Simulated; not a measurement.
The system is Sn.

```
Sn
1.0
    -1.72654    1.77555    2.33834
     1.72654   -1.77555    2.33834
     1.72654    1.77555   -2.33834
Sn
1
Direct
  0.00000 0.00000 0.00000
```

This isn't the form of Sn at room conditions, which is tetragonal (white tin).

```yaml
Program: an electronic-structure code
Task: relaxation of cell and atoms
Functional: RPBE
Dispersion: D3(BJ)
Potentials_or_basis: built-in PAW
Cutoff: "420 eV (not typed: the program's choice for these potentials)"
k_mesh: 11 × 11 × 11
Occupations: fermi-dirac, width 0.05 eV
Spin: no spin polarisation
```

At the start: volume 28.67 Å³/atom.

Q: How do energy, volume and symmetry change on relaxing?

A: It ends after 10 steps and the volume is 20.84 Å³/atom (-27.3 %); space group Fm-3m (No. 225, to 0.05 Å).

Step by step:
| step | energy change (eV) | largest force (eV/Å) | volume (Å³) |
| --- | --- | --- | --- |
| 1 | 0.0000 | 0.0000 | 28.67 |
| 2 | -0.3670 | 0.0000 | 24.91 |
| 3 | -0.5593 | 0.0000 | 21.75 |
| 4 | -0.5692 | 0.0000 | 20.48 |
| 5 | -0.5749 | 0.0000 | 20.79 |
| 6 | -0.5757 | 0.0000 | 20.86 |
| 7 | -0.5764 | 0.0000 | 20.87 |
| 8 | -0.5767 | 0.0000 | 20.84 |
| 9 | -0.5767 | 0.0000 | 20.84 |
| 10 | -0.5753 | 0.0000 | 20.84 |

Final structure:
```xyz
1
Lattice="-1.5444 1.5444 2.1844 1.5444 -1.5444 2.1844 1.5444 1.5444 -2.1844" Properties=species:S:1:pos:R:3 pbc="T T T"
Sn    0.0000    0.0000    0.0000
```

Caveat: the volume moved by over 15 %; the plane-wave basis is chosen anew once the cell has moved, so the energies of steps on either side of that aren't comparable; pairwise dispersion overbinds metals, which lowers pressure and volume; the PAW data sets come from PBE, with cores solved anew for the run's functional, which leaves a small shift of forces and pressure.

The RPBE+D3(BJ) cell relaxation behind this took 19 s on 2 threads of Arm Neoverse V2, with a peak memory of 0.38 GiB. The command was `dft run input.yaml --threads 2 --pin off --max-ram 5632MiB --backend cpu --events-out ev --progress --plain --runs-dir out`. The host was shared with other jobs. The program was a development build.
